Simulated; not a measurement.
# OsRu: how the settings move a single-point run

Aim: see which settings change the result for OsRu, by how much, and at what cost.

Program: an electronic-structure code. Level of theory: reference: DFT, PBE, PAW with the program's default frozen-core files, scalar-relativistic. These are calculated values, not measurements.

## Step 1: The starting structure

The structure is hexagonal, space group P-6m2 (No. 187). Conventional cell: a = 2.727 Å, b = 2.727 Å, c = 4.300 Å, α = 90.00°, β = 90.00°, γ = 120.00°. Ru (site symmetry -6m2) is surrounded by 6 Os at 2.66 Å and 6 Ru at 2.73 Å. Os (site symmetry -6m2) has 6 Ru at 2.66 Å and 6 Os at 2.73 Å as nearest neighbours.

Structure file:

```
Ru Os
1.0
     2.72701    0.00000    0.00000
    -1.36351    2.36166    0.00000
     0.00000    0.00000    4.30032
Ru Os
1 1
Direct
  0.00000 0.00000 0.00000
  0.33333 0.66667 0.50000
```

## Step 2: The reference run

Input file input.yaml:

```yaml
crystal:
  lattice:
    - [2.7270104592, 0.0, 0.0]
    - [-1.3635052296, 2.3616603341, 0.0]
    - [0.0, 0.0, 4.30032006]
  atoms:
    - { symbol: Ru, position: [0.0, 0.0, 0.0], spin: 1.5 }
    - { symbol: Os, position: [0.3333333333, 0.6666666667, 0.5], spin: 1.0 }
magnetization:
  spin_polarized: true
kpoints:
  mp_grid: { grid: [12, 12, 7] }
scf:
  occupations: { method: fermi_dirac, width: 0.05 }
  lower_state_search: "off"
hamiltonian:
  xc: pbe
  pseudopotentials: { kind: paw }
output:
  forces: true
  stress: true
  eigenvalues: true
  populations: true
  dos: { projected: true, de: 0.1, e_range: [-8, 5] }
  write_density: true
  write_potential: true
  elf: true
  volumetric_format: npy
```

The run is started by

```bash
> dft run input.yaml --threads 1 --pin off --max-ram 3072MiB --backend cpu --events-out ev --progress --plain --runs-dir out
```

Excerpt of the output:

```text
[...]
Basis set: ecut = 420 eV, 537 PW (Γ), exchange–correlation on 40×40×60 points (8 copies of the dense FFT grid, shifted against one another)
[...]
Magnetic group: BNS 187.209 (UNI 1439), of the structure as read, at distance tolerance 3.0e-5 Å
k-points: 76 of 1008 (time reversal used)
[...]
SCF iter   1: F=—  HF=-17264.169822 eV  |F-HF|=—  |Δ(HF+E_count)|=         —  Δρ=1.22e-1 (↑1.22e-1 ↓5.93e-2)  dr2=8.80e0  dr2_m=1.12e0  M=0.521 μB ∫|m|=0.529 μB  β_m=0.30  ethr=3.10e-3  ⟨swp⟩=4.8  Hψ=13424  notcnv=0
preconditioner: auto → none  [metal: Δε(μ)=0.006 eV  Ē_g=9.535 eV  σ=0.050 eV  W_gap=0.03  n_scr=8 (ndim 8)  ℏωp=28.2 eV  f_vac=0.000  D(μ)=1.40/eV (n_scr^D=10)  sad-step TF]
SCF iter   2: F=—  HF=-17263.325021 eV  |F-HF|=—  |Δ(HF+E_count)|=   8.45e-1  Δρ=7.41e-2 (↑7.41e-2 ↓3.74e-2)  dr2=1.03e0  dr2_m=6.36e-1  M=0.387 μB ∫|m|=0.399 μB  β_m=0.30  ethr=3.10e-3  ⟨swp⟩=2.7  Hψ=6757  notcnv=0  defer=117
[...]
SCF iter  16: F=-17263.258351 eV  HF=-17263.258351 eV  |F-HF|=6.91e-11  |Δ(HF+E_count)|=  3.78e-10  Δρ=4.63e-7 (↑4.63e-7 ↓4.16e-7)  dr2=1.48e-11  dr2_m=4.60e-11  M=0.000 μB ∫|m|=0.000 μB  β_m=0.88  ethr=4.02e-12  ⟨swp⟩=4.1  Hψ=15722  notcnv=0
SCF iter  17: F=-17263.258351 eV  HF=-17263.258351 eV  |F-HF|=7.28e-12  |Δ(HF+E_count)|=  1.02e-10  Δρ=9.46e-8 (↑8.02e-8 ↓9.46e-8)  dr2=8.52e-12  dr2_m=5.66e-13  M=0.000 μB ∫|m|=0.000 μB  ethr=1.00e-12  ⟨swp⟩=3.8  Hψ=13611  notcnv=0
[...]
SCF converged after 17 iterations
Magnetization: 0.0000 μB (16.0000 up, 16.0000 down)
[...]
Free energy (F): -17263.258351 eV
[...]
E sigma→0 (E₀):  -17263.251714 eV
[...]
Fermi energy:    24.681445 eV
[...]
  P = ⅓ Tr σ = 4.4677 GPa (44.677 kbar)
[...]
```

Run time: 22 s. Hardware: 1 thread of Arm Neoverse V1, shared host; peak memory 0.36 GiB.

## Step 3: Changed: lower_state_search light

Edit input.yaml of step 2 so:

```diff
@@ -14,3 +14,3 @@
   occupations: { method: fermi_dirac, width: 0.05 }
-  lower_state_search: "off"
+  lower_state_search: light
 hamiltonian:
@@ -22,7 +22 @@
   eigenvalues: true
-  populations: true
-  dos: { projected: true, de: 0.1, e_range: [-8, 5] }
-  write_density: true
-  write_potential: true
-  elf: true
-  volumetric_format: npy
```

The run is started by

```bash
> dft run input.yaml --threads 1 --pin off --max-ram 3072MiB --backend cpu --events-out ev --progress --plain --runs-dir out
```

The program printed, shortened:

```text
[...]
Pseudopotentials: kind: paw
Pseudopotential: Ru, paw, valence charge 16, recommended cutoff 420 eV (normal)
Pseudopotential: Os, paw, valence charge 16, recommended cutoff 420 eV (normal)
Functional definition: PBE
[...]
Crystal: 2 atoms, lattice volume = 27.695 Å³
Basis set: ecut = 420 eV, 537 PW (Γ), exchange–correlation on 40×40×60 points (8 copies of the dense FFT grid, shifted against one another)
Bands: 22, of which v1, the nominal top of the filled ones, is band 16 counted from 1 (15 counted from 0)
Symmetry: 12 space group operations
Space group: P-6m2 (ITA 187), of the structure as read, at distance tolerance 3.0e-5 Å
Magnetic group: BNS 187.209 (UNI 1439), of the structure as read, at distance tolerance 3.0e-5 Å
k-points: 76 of 1008 (time reversal used)
[...]
Starting moments: Σ|m| = 2.5 μB on 2 of 2 sites
[...]
SCF iter   1: F=—  HF=-17264.924675 eV  |F-HF|=—  |Δ(HF+E_count)|=         —  Δρ=1.05e-1 (↑1.05e-1 ↓4.47e-2)  dr2=3.24e0  dr2_m=9.73e-1  M=0.141 μB ∫|m|=0.144 μB  β_m=0.30  ethr=3.10e-3  ⟨swp⟩=4.8  Hψ=13417  notcnv=0
[...]
SCF iter  11: F=-17263.258351 eV  HF=-17263.258351 eV  |F-HF|=7.28e-11  |Δ(HF+E_count)|=  4.73e-11  Δρ=2.66e-7 (↑2.66e-7 ↓1.25e-7)  dr2=8.14e-11  dr2_m=1.95e-12  M=0.000 μB ∫|m|=0.000 μB  ethr=1.00e-12  ⟨swp⟩=3.7  Hψ=10202  notcnv=0
[...]
WARN: the starting moments were not kept: the SCF closed with an absolute magnetisation of 2.1e-6 μB, where they sum to 2.5 μB in size (2 sites). That is at most 0.1 of that sum. Measured as dr2_m measures the in/out step, that magnetisation stands 1.2e-12 eV from none, at or under the [...]
SCF converged after 11 iterations
Magnetization: 0.0000 μB (16.0000 up, 16.0000 down)
Absolute magnetization: 0.0000 μB (∫|ρ↑−ρ↓|, with the PAW one-centre terms)
Spin contamination: 0.0000 ħ² per cell (⟨S²⟩ above its minimum at these occupations)
Per-site moments (μB) at R_I (Å): [(1.2139087542479123e-6, 1.0992989694153021), (-6.149928568670038e-7, 1.0992989694153021)]
Free energy (F): -17263.258351 eV
[...]
E sigma→0 (E₀):  -17263.251714 eV
Entropy (-TS):   -0.013275 eV (-6.638 meV/atom)
Fermi energy:    24.681446 eV
[...]
--- Forces (eV/Å), atoms counted from 1 ---
  atom   1  Ru     0.00000000     0.00000000     0.00000000
  atom   2  Os     0.00000000    -0.00000000     0.00000000
[...]
--- Stress (GPa, compression-positive) ---
        3.663766      -0.000000       0.000000
       -0.000000       3.663766       0.000000
        0.000000       0.000000       6.075639
  P = ⅓ Tr σ = 4.4677 GPa (44.677 kbar)
--- Band table (eV; the first three rows and the last of 152) ---
  k-point 0 ↑: bands = ["-61.8120", "-48.4651", "-21.3859", "-20.8543", "-20.8543", "-18.4024", "-18.0549", "-18.0549", "14.9349", "17.8820", "21.8297", "21.8297", "22.0849", "22.6063", "22.6063", "23.1463", "23.1463", "25.3114", "26.1090", "26.1090", "34.3801", "38.5972"]
[...]
```

Run time: 11 s. Hardware: 1 thread of Arm Neoverse V1, shared host; peak memory 0.37 GiB.

The changed input (search for lower states) leaves the energy the same to the digits printed.

## Step 4: All runs together

| run | ending | energy change | pressure (GPa) | gap (eV) | force (eV/Å) | cycles | time |
| --- | --- | --- | --- | --- | --- | --- | --- |
| reference | converged | 0 | 4.5 | 0.00 | 0.00 | 17 | 22 s |
| 1: lower_state_search light | converged | 0.0 meV/atom | 4.5 | 0.00 | 0.00 | 11 | 11 s |

Times don't compare one to one where runs were asked for different outputs or read a saved state (see the inputs); cycles may leave out searches for a lower state.

Residual by cycle in the longest SCF loop of each run; runs are numbered as in the table. The quantity is the density residual dr2, in eV.

| cycle | reference | run 1 |
| --- | --- | --- |
| 1 | 8.8 | 3.24 |
| 2 | 1.03 | 1.45 |
| 4 | 0.0317 | 0.112 |
| 5 | 0.00423 | 0.00278 |
| 7 | 9.5e-6 | 7.0e-7 |
| 8 | 5.8e-6 | 1.0e-7 |
| 10 | 0.016 | 2.8e-10 |
| 11 | 5.8e-5 | 8.1e-11 |
| 13 | 6.3e-8 | - |
| 14 | 1.9e-8 | - |
| 16 | 1.5e-11 | - |
| 17 | 8.5e-12 | - |

What this shows: The changed input (search for lower states) leaves the energy the same to the digits printed.
